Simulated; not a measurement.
# GaN (F-43m): settings compared, part 2 of 2

### 4 Band structure, r2SCAN, spin-orbit coupling, no magnetisation

input.yaml

```yaml
crystal:
  lattice:
    - [0.0, 2.2535006075, 2.2535006075]
    - [2.2535006075, 0.0, 2.2535006075]
    - [2.2535006075, 2.2535006075, 0.0]
  atoms:
    - { symbol: Ga, position: [0.0, 0.0, 0.0] }
    - { symbol: "N", position: [0.25, 0.25, 0.25] }
hamiltonian:
  xc: r2scan
  pseudopotentials: { kind: paw_fr }
magnetization:
  noncollinear: true
  spin_orbit: true
kpoints:
  mp_grid: { grid: [7, 7, 7] }
  band_path:
    path:
      - [[0.0, 0.0, 0.0], [0.5, 0.0, 0.5], [0.5, 0.25, 0.75], [0.375, 0.375, 0.75], [0.0, 0.0, 0.0], [0.5, 0.5, 0.5], [0.625, 0.25, 0.625], [0.5, 0.25, 0.75], [0.5, 0.5, 0.5], [0.375, 0.375, 0.75]]
      - [[0.625, 0.25, 0.625], [0.5, 0.0, 0.5]]
    npoints: 14
scf:
  occupations: { method: fermi_dirac, width: 0.05 }
  n_extra_bands: 6
output:
  forces: true
  stress: true
  eigenvalues: true
  fatbands: true
  write_density: true
  write_potential: true
  elf: true
  volumetric_format: npy
```

Potentials or basis: built-in PAW.

Command:

```console
dft run input.yaml --threads 2 --pin off --max-ram 5632MiB --backend cpu --events-out ev --progress --plain --runs-dir out
```

What it wrote:

```text
Warning: RAYON_NUM_THREADS=2 ignored (pool sized by the plan → 2); use --threads N
scf.n_extra_bands = 6 over 18 filled bands (N_el = 18.0): the run solves 24 bands
Engine: dft, x86_64-unknown-linux-gnu
Pseudopotentials: kind: paw_fr
Pseudopotential: Ga, paw_fr, valence charge 13, recommended cutoff 500 eV (meta_gga), Ga.paw#standard-fr
Pseudopotential: N, paw_fr, valence charge 5, recommended cutoff 500 eV (meta_gga), N.paw#standard-fr
Functional definition: r2SCAN
  parameter k0 = 0.174
  parameter k1 = 0.065
  parameter a1 = 4.9479
[... 54 lines left out ...]
  E_ewald      = -1587.434954
  E_core_change = -0.668935  (= ΣΔE_core)
  E_smearing   = -0.000000  (= −TS)
  E_closure    = -0.000000  (closes the sum)
  Σ components = -4173.877766   (vs F -4173.877766, Δ=0.00e0)
--- Forces (eV/Å), atoms counted from 1 ---
  atom   1  Ga     0.00000000    -0.00000000    -0.00000000
  atom   2  N     -0.00000000     0.00000000    -0.00000000
  max |Σ_I F_I| component: 2.08e-17 eV/Å
--- Stress (GPa, compression-positive) ---
       -1.212419       0.000000      -0.000000
       -0.000000      -1.212419       0.000000
       -0.000000       0.000000      -1.212419
  P = ⅓ Tr σ = -1.2124 GPa (-12.124 kbar)
--- Band table (eV; the first three rows and the last of 20) ---
  k-point 0: bands = ["-7.3535", "-7.3535", "-4.6965", "-4.6965", "-4.6965", "-4.6965", "-4.3422", "-4.3422", "-4.0822", "-4.0822", "-4.0822", "-4.0822", "9.3681", "9.3681", "9.3788", "9.3788", "9.3788", "9.3788", "11.5028", "11.5028", "20.1819", "20.1819", "20.5007", "20.5007"]
  k-point 1: bands = ["-7.1402", "-7.1402", "-4.6964", "-4.6698", "-4.6266", "-4.6266", "-4.2961", "-4.2961", "-4.0846", "-4.0809", "-4.0809", "-4.0545", "7.5132", "7.5132", "9.1577", "9.1577", "9.1643", "9.1734", "12.8744", "12.8744", "19.5237", "19.5237", "20.6038", "20.6038"]
  k-point 2: bands = ["-6.7023", "-6.7023", "-4.6779", "-4.6450", "-4.4202", "-4.4202", "-4.2094", "-4.2094", "-4.0498", "-4.0124", "-3.8871", "-3.8871", "4.7611", "4.7611", "8.7230", "8.7230", "8.7361", "8.7471", "14.1569", "14.1569", "18.7666", "18.7666", "20.7179", "20.7179"]
  k-point 19: bands = ["-6.2577", "-6.1939", "-4.5730", "-4.5134", "-4.4897", "-4.1810", "-4.1620", "-4.1056", "-4.0364", "-4.0004", "-2.4686", "-2.3674", "3.5395", "3.5479", "5.1122", "5.1558", "6.5304", "6.5717", "15.9026", "15.9133", "18.1637", "18.1660", "20.3807", "20.4570"]
```

Run time: 24 s. Hardware: 2 threads of Intel Xeon at 2.50GHz (Skylake/Cascade Lake), shared host; peak memory 0.47 GiB.

Results:

- Free energy: -4173.8778 eV
- Pressure: -1.2 GPa
- Band gap on the k mesh: 2.12 eV, direct
- Band gap along the path: 2.12 eV, direct

Levels at the corners of the path, in eV from the valence-band top:
```csv
point,band 15,band 16,band 17,band 18,band 19,band 20,band 21,band 22
Γ,0.00,0.00,0.00,0.00,2.12,2.12,10.80,10.80
X,-2.81,-2.81,-2.76,-2.76,3.77,3.77,7.26,7.26
W,-3.81,-3.80,-3.71,-3.67,6.72,6.73,9.13,9.14
K,-4.37,-4.32,-2.24,-2.24,5.47,5.47,8.55,8.55
Γ,0.00,0.00,0.00,0.00,2.12,2.12,10.80,10.80
L,-1.01,-1.01,-0.99,-0.99,5.18,5.18,9.44,9.44
U,-4.37,-4.32,-2.24,-2.24,5.47,5.47,8.55,8.55
W,-3.81,-3.80,-3.71,-3.67,6.72,6.73,9.13,9.14
L,-1.01,-1.01,-0.99,-0.99,5.18,5.18,9.44,9.44
K,-4.37,-4.32,-2.24,-2.24,5.47,5.47,8.55,8.55
U,-4.37,-4.32,-2.24,-2.24,5.47,5.47,8.55,8.55
X,-2.81,-2.81,-2.76,-2.76,3.77,3.77,7.26,7.26
```

Caveat: the PAW data sets come from PBE, with cores solved anew for the run's functional, which leaves a small shift of forces and pressure.

### 5 Overview

| task | level | spin | k mesh | cutoff (eV) | smearing | atoms under strain | points for each segment of the path | gap on the mesh (eV) | pressure (GPa) |
| --- | --- | --- | --- | --- | --- | --- | --- | --- | --- |
| elastic constants | PBE | off | 7 × 7 × 7 | 420 | fixed | relaxed | - | 1.72 | 5.0 |
| Born charges and dielectric tensor | PBE | off | 10 × 10 × 10 | 420 | fixed | - | - | 1.72 | - |
| band structure | r2SCAN | SOC, no magnetisation | 7 × 7 × 7 | 500 | fermi-dirac 0.05 eV | - | 14 | 2.12 | -1.2 |

Alike in all rows: potentials or basis built-in PAW; cell as given.

Caveats: the cell is more than 3 GPa from zero pressure, which shifts response properties (some runs); odd divisions of the mesh miss points on the zone boundary, where band edges often lie, so the gap on the mesh can be too wide (some runs); the PAW data sets come from PBE, with cores solved anew for the run's functional, which leaves a small shift of forces and pressure (some runs).

Absolute energies hang on the potentials; compare differences alone.

### 6 Against experiment

Step 2. A measured gap of GaN is 3.299 eV (direct; 0 K; a printed reference work, textbook); the calculated 1.72 eV misses it by -1.58 eV. Spin-orbit coupling on Ga is left out. The value is that of PBE, without temperature or zero-point motion. Semilocal functionals fall short of measured gaps as a rule. The cell is a database's relaxed one, not the measured one, which moves gaps too.

Step 3. Measured gap of GaN: 3.299 eV (direct; 0 K; a printed reference work, textbook). This calculation gives 1.72 eV (-1.58 eV). Spin-orbit coupling on Ga is left out. The value is that of PBE, without temperature or zero-point motion. Semilocal functionals fall short of measured gaps as a rule. The cell is a database's relaxed one, not the measured one, which moves gaps too.

Step 4. Against the measured gap of GaN, 3.299 eV (direct; 0 K; a printed reference work, textbook), the calculated 2.12 eV is off by -1.17 eV. The value is that of r2SCAN, without temperature or zero-point motion. The cell is a database's relaxed one, not the measured one, which moves gaps too.
